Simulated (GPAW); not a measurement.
# TbO2 (Fm-3m) in GPAW: a series of runs, part 2 of 2

GPAW 26.7.0. Earlier steps stand in the parts before.

**3. Band structure, vdW-DF-cx, collinear spin, ferromagnetic start, spin-orbit coupling**

Input file run.py:

```python
import numpy as np
import spglib
from ase import Atoms
from ase.dft.bandgap import bandgap
from ase.io import read, write
from gpaw import GPAW, PW
from gpaw.spinorbit import soc_eigenstates

atoms = read('TbO2.cif')
cell, positions, numbers = spglib.find_primitive(
    (atoms.cell[:], atoms.get_scaled_positions(), atoms.numbers), symprec=1e-4)
atoms = Atoms(numbers, cell=cell, scaled_positions=positions, pbc=True)
atoms.set_initial_magnetic_moments([6.0, 0.0, 0.0])

calc = GPAW(mode=PW(800),
            xc={'name': 'vdW-DF-cx', 'backend': 'libvdwxc'},
            kpts={'size': (6, 6, 6), 'gamma': True},
            occupations={'name': 'fermi-dirac', 'width': 0.05},
            nbands=31,
            convergence={'density': 1e-05, 'energy': 1e-05},
            maxiter=150,
            txt='gpaw.txt')
atoms.calc = calc
energy = atoms.get_potential_energy()
forces = atoms.get_forces()
calc.write('gs.gpw')
write('result.traj', atoms)
print(f'Energy: {energy:.6f} eV')
print('Forces (eV/A):')
print(forces.round(4))
print('Moments:', calc.get_magnetic_moments().round(3))
print('Fermi level:', round(calc.get_fermi_level(), 4), 'eV')
print(f'Gap: {bandgap(calc)[0]:.4f} eV, direct: {bandgap(calc, direct=True)[0]:.4f} eV')

path = atoms.cell.bandpath('GXWKGLUWLK,UX', npoints=80, eps=1e-4)
bs_calc = calc.fixed_density(kpts=path, symmetry='off', nbands=44,
                             convergence={'bands': 'CBM+6.0', 'eigenstates': 1e-6}, txt='bands.txt')
bs = bs_calc.band_structure()
bs.write('bs.json')
print(f'Gap on the path: {bandgap(bs_calc)[0]:.4f} eV')

soc = soc_eigenstates(bs_calc, theta=90, phi=0)
np.savetxt('soc_bands.dat', soc.eigenvalues(), fmt='%.4f')
mesh = soc_eigenstates('gs.gpw', theta=90, phi=0)
np.savetxt('soc_mesh.dat', mesh.eigenvalues(), fmt='%.4f')
print('Fermi level with spin-orbit coupling:', round(mesh.fermi_level, 4), 'eV')
```

TbO2.cif is that of step 2.

Potentials or basis: GPAW PAW data sets (gpaw-data 1.2.1), pw.

On the command line:

```console
OMP_NUM_THREADS=1 python run.py
```

It took 92 s on 1 thread of AMD EPYC 9R14 (Zen 4), shared host; peak memory 0.62 GiB.

The run converged. Its results:

```
Free energy             : 56.9978 eV
Band gap along the path : none (metal or under the smearing width)
Net moment              : 6.98 μB per cell
Site moments            : Tb +6.20; O +0.24 μB
```

Levels at the corners of the path, in eV from the Fermi level:
```csv
point,band 29,band 30,band 31,band 32,band 33,band 34
Γ,-0.33,-0.30,-0.28,0.33,0.38,0.50
X,-0.65,-0.65,0.05,0.17,0.39,0.43
W,-0.82,-0.50,-0.09,0.31,0.35,0.42
K,-0.86,-0.35,-0.17,0.20,0.41,0.45
Γ,-0.33,-0.30,-0.28,0.33,0.38,0.50
L,-1.23,-1.04,-0.96,0.14,0.36,0.46
U,-0.86,-0.35,-0.17,0.20,0.41,0.45
W,-0.82,-0.50,-0.09,0.31,0.35,0.42
L,-1.23,-1.04,-0.96,0.14,0.36,0.46
K,-0.86,-0.35,-0.17,0.20,0.41,0.45
U,-0.86,-0.35,-0.17,0.20,0.41,0.45
X,-0.65,-0.65,0.05,0.17,0.39,0.43
```

Caveat: one-centre terms of the f shell are cut off; the magnetic or orbital state may not be the lowest; spin-orbit coupling was added after a scalar SCF, so levels and gaps hold it while energy, forces, pressure and moments don't; this program's spin-orbit splittings come out too wide for heavy elements; the PAW data sets were made with another functional, which shifts forces and pressure a little; without U or exact exchange the f levels are misplaced, which can close gaps and shift moments and volumes.

**4. Band structure, r2SCAN+U, collinear spin, ferromagnetic start**

Input file run.py:

```python
import spglib
from ase import Atoms
from ase.dft.bandgap import bandgap
from ase.io import read, write
from ase.units import GPa
from gpaw import GPAW, PW

atoms = read('TbO2.cif')
cell, positions, numbers = spglib.find_primitive(
    (atoms.cell[:], atoms.get_scaled_positions(), atoms.numbers), symprec=1e-4)
atoms = Atoms(numbers, cell=cell, scaled_positions=positions, pbc=True)
atoms.set_initial_magnetic_moments([6.0, 0.0, 0.0])

calc = GPAW(mode=PW(800),
            xc='MGGA_X_R2SCAN+MGGA_C_R2SCAN',
            kpts={'size': (6, 6, 6), 'gamma': True},
            occupations={'name': 'fermi-dirac', 'width': 0.05},
            setups={'Tb': ':f,4.0'},
            nbands=31,
            convergence={'density': 1e-05, 'energy': 1e-05},
            maxiter=150,
            txt='gpaw.txt')
atoms.calc = calc
energy = atoms.get_potential_energy()
forces = atoms.get_forces()
stress = atoms.get_stress()
calc.write('gs.gpw')
write('result.traj', atoms)
print(f'Energy: {energy:.6f} eV')
print('Forces (eV/A):')
print(forces.round(4))
print('Stress (GPa):', (stress / GPa).round(3))
print('Moments:', calc.get_magnetic_moments().round(3))
print('Fermi level:', round(calc.get_fermi_level(), 4), 'eV')
print(f'Gap: {bandgap(calc)[0]:.4f} eV, direct: {bandgap(calc, direct=True)[0]:.4f} eV')

path = atoms.cell.bandpath('GXWKGLUWLK,UX', npoints=60, eps=1e-4)
bs_calc = calc.fixed_density(kpts=path, symmetry='off', nbands=44,
                             convergence={'bands': 'CBM+6.0', 'eigenstates': 1e-6}, txt='bands.txt')
bs = bs_calc.band_structure()
bs.write('bs.json')
print(f'Gap on the path: {bandgap(bs_calc)[0]:.4f} eV')
```

TbO2.cif is that of step 3.

On the command line:

```console
OMP_NUM_THREADS=1 python run.py
```

It took 3.2 min on 1 thread of AMD EPYC 9R14 (Zen 4), shared host; peak memory 1.2 GiB.

Results (log left out):

```yaml
Free_energy: -42.5910 eV
Pressure: 5.4 GPa
Band_gap_on_the_k_mesh: 0.87 eV, indirect (least direct gap 1.20 eV)
Band_gap_along_the_path: 0.87 eV, indirect (least direct gap 1.20 eV)
Net_moment: 7.00 μB per cell
Site_moments: Tb +6.53; O +0.14 μB
```

Levels at the corners of the path, in eV from the valence-band top:
Spin up:
```tsv
point	band 17	band 18	band 19	band 20	band 21
Γ	-0.44	-0.44	-0.44	5.43	5.43
X	-1.32	-1.32	0.00	5.23	7.16
W	-1.99	-1.18	-0.19	5.93	6.79
K	-1.94	-1.01	-0.29	5.58	6.97
Γ	-0.44	-0.44	-0.44	5.43	5.43
L	-2.08	-1.30	-1.30	6.12	6.12
U	-1.94	-1.01	-0.29	5.58	6.97
W	-1.99	-1.18	-0.19	5.93	6.79
L	-2.08	-1.30	-1.30	6.12	6.12
K	-1.94	-1.01	-0.29	5.58	6.97
U	-1.94	-1.01	-0.29	5.58	6.97
X	-1.32	-1.32	0.00	5.23	7.16
```
Spin down:
```tsv
point	band 9	band 10	band 11	band 12	band 13	band 14	band 15	band 16
Γ	-4.38	-0.67	-0.67	-0.67	0.87	1.42	1.42	1.42
X	-2.14	-0.84	-0.84	-0.75	1.20	1.20	1.27	1.27
W	-1.58	-1.58	-0.85	-0.69	1.16	1.23	1.23	1.50
K	-2.12	-1.54	-0.92	-0.48	1.16	1.23	1.28	1.39
Γ	-4.38	-0.67	-0.67	-0.67	0.87	1.42	1.42	1.42
L	-2.00	-1.78	-1.19	-1.19	0.94	1.27	1.27	1.37
U	-2.12	-1.54	-0.92	-0.48	1.16	1.23	1.28	1.39
W	-1.58	-1.58	-0.85	-0.69	1.16	1.23	1.23	1.50
L	-2.00	-1.78	-1.19	-1.19	0.94	1.27	1.27	1.37
K	-2.12	-1.54	-0.92	-0.48	1.16	1.23	1.28	1.39
U	-2.12	-1.54	-0.92	-0.48	1.16	1.23	1.28	1.39
X	-2.14	-0.84	-0.84	-0.75	1.20	1.20	1.27	1.27
```

Caveat: one-centre terms of the f shell are cut off; the magnetic or orbital state may not be the lowest; the PAW data sets were made with another functional, which shifts forces and pressure a little; spin-orbit coupling is left out, which moves the levels of the heavy elements. The state reached can hang on the start; a lower one may exist.

**5. Overview**

```csv
task,level,potentials or basis,spin,U,band path,band points,spin axis theta (degrees),spin axis phi (degrees),soc after scf,moment (μB)
equation of state,LDA,"the program's PAW data sets (release 1.2.1) made for this functional, pw","collinear, ferromagnetic start",-,-,-,-,-,-,-
band structure,vdW-DF-cx,"GPAW PAW data sets (gpaw-data 1.2.1), pw","collinear, ferromagnetic start, SOC",-,"GXWKGLUWLK,UX",80,90,0,second variation,6.98
band structure,r2SCAN+U,"GPAW PAW data sets (gpaw-data 1.2.1), pw","collinear, ferromagnetic start",Tb f U = 4 eV,"GXWKGLUWLK,UX",60,-,-,-,7.00
```

Alike in all rows: cell as given; k mesh 6 × 6 × 6; cutoff (eV) 800; smearing fermi-dirac 0.05 eV.

Caveats: one-centre terms of the f shell are cut off; the magnetic or orbital state may not be the lowest; spin-orbit coupling is left out, which moves the levels of the heavy elements (some runs); without U or exact exchange the f levels are misplaced, which can close gaps and shift moments and volumes (some runs); the PAW data sets were made with another functional, which shifts forces and pressure a little (some runs); spin-orbit coupling was added after a scalar SCF, so levels and gaps hold it while energy, forces, pressure and moments don't (some runs); this program's spin-orbit splittings come out too wide for heavy elements (some runs).

Absolute energies hang on the potentials; compare differences alone.

**6. Comparison with measurements**

Step 3. A measured gap of TbO2 is 2 eV (optical; powder; “Strengths of covalent bonds in LnO2 determined from O K-edge XANES spectra using a Hubbard model”, 2023, pmc:10646950); the calculated 0.00 eV misses it by -2.00 eV. So large a miss can be the level of theory's own, or it may mean another phase, state or a wrong row. The value is that of vdW-DF-cx, without temperature or zero-point motion. The run's magnetic order (collinear spin, ferromagnetic start, spin-orbit coupling) needn't be the measured crystal's.
